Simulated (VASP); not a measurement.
TiO:

```
Ti O
1.0
     3.03100    0.00000    0.00000
    -1.51550    2.62492    0.00000
     0.00000    0.00000    3.23770
Ti O
1 1
Direct
  0.66667 0.33333 0.00000
  0.00000 0.00000 0.50000
```

| Property | Result |
| --- | --- |
| Program | VASP 6.6.1 |
| Task | single point |
| Functional | PBEsol |
| Potentials or basis | VASP PAW PBE potentials, release 64 (Ti_sv, O) |
| Cutoff | 520 eV |
| k mesh | 10 × 10 × 8 |
| Occupations | fermi-dirac, width 0.05 eV |
| Spin | no spin polarisation |

On this cell: pressure -40.3 GPa; largest force under 0.003 eV/Å; band gap on the k mesh none (metal or under the smearing width).

The same run follows on a disturbed copy (atoms moved at random, drawn with an rms of 0.05 Å):

```xyz
2
Lattice="3.0310 0.0000 0.0000 -1.5155 2.6249 0.0000 0.0000 0.0000 3.2377" Properties=species:S:1:pos:R:3 pbc="T T T"
Ti    1.4977    0.9271   -0.0247
O     0.0125   -0.0104    1.6177
```

Q: What changes?

A: The energy (extrapolated to zero smearing) moves by +1.8 meV/atom; pressure -40.0 GPa; largest force 0.111 eV/Å; band gap on the k mesh 0.15 eV, direct.

Forces on the atoms (eV/Å):
```
Ti   0.051 -0.098 -0.012
O   -0.051  0.098  0.012
```

Stress tensor (GPa, compression positive):
```
-31.67  -0.98   0.05
 -0.98 -35.17  -0.13
  0.05  -0.13 -53.28
```

Caveats: the pressure on the cell as given is tens of GPa (some runs); the PAW data sets were made with another functional, which shifts forces and pressure a little (some runs); semilocal functionals often make such compounds metallic where correlation or magnetic order opens a gap, which also shifts bond lengths (some runs); the cell as given lies far from equilibrium (some runs); the potentials were made for another functional, which shifts forces and pressure (some runs).

A k mesh can miss the band edges.

Of two timed runs behind this (PBEsol single point; inputs of 2 atoms), the shorter took 10 s of wall time and the longer 46 s, on one MPI rank of Intel Xeon 6975P-C (Granite Rapids). Launch command: `mpirun -np 1 vasp_std > vasp.out`. The hosts were shared with other jobs.
